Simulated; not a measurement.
A plane-wave DFT run (scalar-relativistic PAW potentials unless the input names others): input and command.

```yaml
crystal:
  lattice:
    - [4.6314355316, 0.0, 0.0]
    - [-2.3157177658, 4.0109408264, 0.0]
    - [0.0, 0.0, 7.5919233382]
  atoms:
    - { symbol: Cd, position: [0.2632934305, 0.5699487819, 0.0229551188] }
    - { symbol: Cd, position: [0.495476287, 0.1770012961, 0.5323491084] }
    - { symbol: Te, position: [0.482538568, 0.8257768026, 0.3497051061] }
    - { symbol: Te, position: [0.7586917145, 0.4272731194, 0.8449906667] }
basis:
  ecutwfc: 500
kpoints:
  mp_grid: { grid: [6, 6, 4] }
hamiltonian:
  xc: r2scan
scf:
  occupations: { method: gaussian, width: 0.05 }
  mixing: { preconditioner: resta }
output:
  forces: true
  eigenvalues: true
  stress: true
```

```bash
dft run input.yaml --threads 1 --pin off --max-ram 2560MiB --backend cpu --events-out ev --progress --plain --runs-dir out
```

Abridged log:
```
Basis set: ecut = 500 eV, 3633 PW (Γ), exchange–correlation on 144×144×240 points (64 copies of the dense FFT grid, shifted against one another)
Bands: 44, of which v1, the nominal top of the filled ones, is band 36 counted from 1 (35 counted from 0)
Symmetry: 1 space group operations
k-points: 76 of 144 (time reversal used)
SCF iter   1: F=—  HF=-30524.089989 eV  |F-HF|=—  |Δ(HF+E_count)|=         —  Δρ=4.81e-3  dr2=2.24e-2  dr2_τ=3.84e-2  ethr=1.77e-3  ⟨swp⟩=7.8  Hψ=15016  notcnv=0  defer=40
SCF iter   2: F=—  HF=-30524.112559 eV  |F-HF|=—  |Δ(HF+E_count)|=   2.26e-2  Δρ=2.55e-3  dr2=5.37e-3  dr2_τ=8.65e-4  ethr=3.11e-5  ⟨swp⟩=2.0  Hψ=5688  notcnv=0  defer=240
SCF iter   3: F=—  HF=-30524.114477 eV  |F-HF|=—  |Δ(HF+E_count)|=   1.92e-3  Δρ=6.30e-4  dr2=6.23e-4  dr2_τ=1.64e-5  ethr=7.46e-6  ⟨swp⟩=2.0  Hψ=5232  notcnv=0  defer=164
automatic band count: iteration 3 solves 43 bands in place of 44: the levels show a gap, and the empty bands left out lie too high to hold charge; the band table lists the bands solved (type scf.n_extra_bands for more)
SCF iter   4: F=—  HF=-30524.114671 eV  |F-HF|=—  |Δ(HF+E_count)|=   1.94e-4  Δρ=1.63e-4  dr2=6.66e-5  dr2_τ=1.64e-6  ethr=8.65e-7  ⟨swp⟩=2.0  Hψ=4472  notcnv=0  defer=164
SCF iter   5: F=—  HF=-30524.114638 eV  |F-HF|=—  |Δ(HF+E_count)|=   3.33e-5  Δρ=6.36e-5  dr2=5.74e-6  dr2_τ=2.54e-7  ethr=9.25e-8  ⟨swp⟩=2.0  Hψ=4472  notcnv=0  defer=164
SCF iter   6: F=—  HF=-30524.114640 eV  |F-HF|=—  |Δ(HF+E_count)|=   2.85e-6  Δρ=1.41e-5  dr2=3.52e-7  dr2_τ=1.18e-8  ethr=7.97e-9  ⟨swp⟩=2.0  Hψ=5688  notcnv=0  defer=164
SCF iter   7: F=-30524.114641 eV  HF=-30524.114641 eV  |F-HF|=1.16e-8  |Δ(HF+E_count)|=   2.76e-7  Δρ=4.61e-6  dr2=3.66e-8  dr2_τ=2.21e-9  ethr=1.39e-10  ⟨swp⟩=10.6  Hψ=15152  notcnv=0
SCF 1 converged in 7 iterations: F = -30524.114641 eV  dr2 = 3.66e-8
SCF converged after 7 iterations
Free energy (F): -30524.114641 eV
Harris-Foulkes:  -30524.114641 eV  (|F-HF|=1.16e-8)
Internal energy: -30524.114641 eV  (E = F + TS)
E sigma→0 (E₀):  -30524.114641 eV
Fermi energy:    7.380050 eV
--- Forces (eV/Å), atoms counted from 1 ---
  atom   1  Cd     2.09840737     0.65252367     0.71028032
  atom   2  Cd    -4.43301550     8.22380947     7.15748238
  atom   3  Te     4.77840594    -8.63040788    -7.65401190
  atom   4  Te    -2.44378123    -0.24595147    -0.21380485
--- Stress (GPa, compression-positive) ---
        6.478190      -5.155102      -3.316758
       -5.155101      12.448877      15.013520
       -3.316758      15.013519      15.422213
  P = ⅓ Tr σ = 11.4498 GPa (114.498 kbar)
```

Apart from outputs and empty bands, the input differs from a reference run on usual settings in scf.mixing.preconditioner: not typed → "resta". The reference, at the same geometry (not necessarily relaxed), gave pressure 11.45 GPa, largest force 12.486 eV/Å, gap on the mesh 1.14 eV. This run converged in 7 SCF iterations (reference: 7) with an energy at zero smearing within 0.01 meV/atom of the reference's, pressure 11.45 GPa, largest force 12.486 eV/Å, gap on the mesh 1.14 eV.

The run took 64 s on 1 thread of Intel(R) Xeon(R) Platinum 8259CL CPU @ 2.50GHz (Skylake/Cascade Lake), with other jobs on the host, peak memory 0.89 GiB.